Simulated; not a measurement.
Crystal: MoS2.

```
CELL_PARAMETERS angstrom
3.22746 0.00000 0.00000
-1.61373 2.79507 0.00000
0.00000 0.00000 6.31247
ATOMIC_POSITIONS crystal
Mo 0.00000 0.00000 0.50000
S 0.66667 0.33333 0.74468
S 0.33333 0.66667 0.25532
```

Measurements of this composition are mostly on another form, of space group No. 194.

Base run:

```yaml
Program: an electronic-structure code
Functional: r2SCAN
Potentials_or_basis: all-electron LAPW, scalar-relativistic
Cutoff: 238 eV (chosen from the basis error)
Basis_error_allowed: 0.002 eV/atom
k_mesh: 9 × 9 × 4
Occupations: fermi-dirac, width 0.05 eV
Spin: no spin polarisation
```

Its results: pressure 0.0 GPa; largest force 0.078 eV/Å.

**Question.** The run is repeated on the same cell with these changes: functional from r2SCAN to PBEsol. What comes out?

**Answer.** Pressure -3.4 GPa; largest force 0.020 eV/Å.

Caveats: this functional lacks dispersion, which binds the layers, so the pressure and a relaxed spacing across them are unreliable (some runs).

Wall-clock times with 3 atoms in the input: PBEsol band structure, 3.6 s; r2SCAN band structure, 4.5 s. They ran on 2 threads of AMD EPYC 9R45 (Zen 5). Each time covers all that its run computed. The hosts were shared with other jobs. The program was a development build.
